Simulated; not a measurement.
**BPO₄: computed properties**

All numbers below come from an electronic-structure code, DFT LDA, scalar-relativistic, plane waves, PAW.

Settings: cutoff 420 eV, Γ-centred mesh 8×8×8 on the computed 6-atom cell, Gaussian smearing of 0.02 eV; no spin polarisation.

The structure is relaxed at this level of theory with its symmetry kept. Whether it is the stable form of this composition wasn't checked.

```cif
data_structure
_symmetry_space_group_name_H-M 'I-4'
_symmetry_Int_Tables_number 82
_cell_length_a 4.3128
_cell_length_b 4.3128
_cell_length_c 6.6221
_cell_angle_alpha 90.000
_cell_angle_beta 90.000
_cell_angle_gamma 90.000
_cell_volume 123.17
loop_
_atom_site_label
_atom_site_type_symbol
_atom_site_symmetry_multiplicity
_atom_site_Wyckoff_symbol
_atom_site_fract_x
_atom_site_fract_y
_atom_site_fract_z
_atom_site_occupancy
B1 B 2 c 0.00000 0.50000 0.25000 1
P1 P 2 a 0.00000 0.00000 0.00000 1
O1 O 8 g 0.14170 0.25970 0.12706 1
```

* Space group: I-4 (No. 82)
* Volume per atom: 10.26 Å³
* Formation energy from the elements' standard states (uncorrected): -2.653 eV/atom
* Kohn–Sham band gap: 7.45 eV, indirect from M to Γ
* Löwdin character of the top 1 eV of the valence band: O 2p 96 %
* Löwdin character of the lowest 1 eV of the conduction band: P 3s 23 %, O 2s 21 %, B 2s 13 %, B 2p 10 %, P 3p 7 %, unprojected 20 %
* Electron masses at the edge by Cartesian direction of the standard setting (m_e; degenerate bands sorted by energy; no spin-orbit coupling): x: 0.58; y: 0.58; z: 0.59
* Hole masses at the edge by Cartesian direction of the standard setting (m_e; degenerate bands sorted by energy; no spin-orbit coupling): x: 5.2, 3.8; y: 5.2, 3.8; z: 3.6, 3.6
* Bulk modulus: 54 GPa
* Its pressure derivative: 3.4
* Electronic dielectric constant xx, yy, zz of the standard setting (independent particles): 2.9, 2.9, 2.8
* Bader charges (e): B (1 in the cell) 2.39, P (1 in the cell) 3.80, O (4 in the cell) -1.55

Cost: 12 runs of about 20 core-minutes in all, on Arm Neoverse V1 (shared hosts).